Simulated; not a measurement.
**Computed properties of SiGe (F-43m)**

All numbers come from a PAW code. Non-magnetic throughout; all numbers are computed.

SiGe (F-43m) from a database of computed structures, relaxed with r2SCAN. The symmetry is F-43m (No. 216, cubic); conventional cell a = 5.545 Å, 21.31 Å³ an atom. Si has 4 Ge at 2.40 Å; Ge has 4 Si at 2.40 Å.

```cif
data_structure
_symmetry_space_group_name_H-M 'F-43m'
_symmetry_Int_Tables_number 216
_cell_length_a 5.5447
_cell_length_b 5.5447
_cell_length_c 5.5447
_cell_angle_alpha 90.000
_cell_angle_beta 90.000
_cell_angle_gamma 90.000
_cell_volume 170.46
loop_
_atom_site_label
_atom_site_type_symbol
_atom_site_symmetry_multiplicity
_atom_site_Wyckoff_symbol
_atom_site_fract_x
_atom_site_fract_y
_atom_site_fract_z
_atom_site_occupancy
Si1 Si 4 a 0.00000 0.00000 0.00000 1
Ge1 Ge 4 c 0.25000 0.25000 0.25000 1
```

On this one geometry the levels give:
```csv
level,k mesh,gap (eV),kind,edges,least direct gap (eV)
LDA,8×8×8,0.47,indirect,Γ → Γ–X (0.84),1.45
PBE,8×8×8,0.57,indirect,Γ → Γ–X (0.80),1.65
PBE+SOC,8×8×8,0.51,indirect,Γ → Γ–X (0.84),1.59
r2SCAN,8×8×8,0.77,indirect,Γ → Γ–X (0.84),2.15
HSE06,6×6×6,1.10,indirect,Γ → Γ–X (0.84),2.55
HSE06+SOC,4×4×4,1.08,indirect,Γ → Γ–X (0.84),2.56
DDH-PBE0,6×6×6,0.87,indirect,Γ → Γ–X (0.84),2.05
PBE0,6×6×6,1.74,indirect,Γ → Γ–X (0.84),3.18
Hartree-Fock,6×6×6,6.12,indirect,Γ → Γ–X (0.84),8.63
```
PBE, PBE+SOC, HSE06+SOC: smearing of 0.02 eV; the others have fixed occupations.
Wave cutoffs: 420 eV, 500 eV (r2SCAN).
Points off the special ones are mesh points or PBE's searched band edges, reused at the other levels. Set aside, since their points miss a band edge that the other levels read or their mesh is too coarse: LC-ωPBE.

With HSE06 the valence top lies at Γ and the conduction bottom at Γ–X (0.84 of the way from Γ), 1.10 eV higher; the smallest vertical gap, at Γ, is 2.55 eV. Spin-orbit coupling changes the PBE gap by -0.06 eV, to 0.51 eV; at Γ the threefold valence level splits into a fourfold and a twofold level 0.18 eV apart, the fourfold one on top.

r2SCAN covers 38 % of the step from PBE to HSE06, while HSE06 needs about 21 times r2SCAN's cost (on a coarser mesh). Among these functionals the gap stays indirect.

Only the levels marked +SOC include spin-orbit coupling.

The meshes of the hybrids are coarse, so their gaps aren't converged to the digits shown.

Run times: 12 timed runs behind this (inputs of 2 atoms) took 2.1 s to 2.4 min of wall time each (median 18 s), on 2 threads of Arm Neoverse N1. Among them: LDA single point, 2.1 s; PBE band structure, 2.9 s; r2SCAN single point, 4.4 s; r2SCAN relaxation, 12 s; PBE0 single point, 92 s; HSE06 single point, 93 s. Launch command: `dft run input.yaml --threads 2 --pin off --max-ram 2211MiB --backend cpu --events-out ev --progress --plain --runs-dir out`. The times give a sense of scale, and aren't a controlled comparison. The hosts were shared, so the times are rough. The program was a development build.
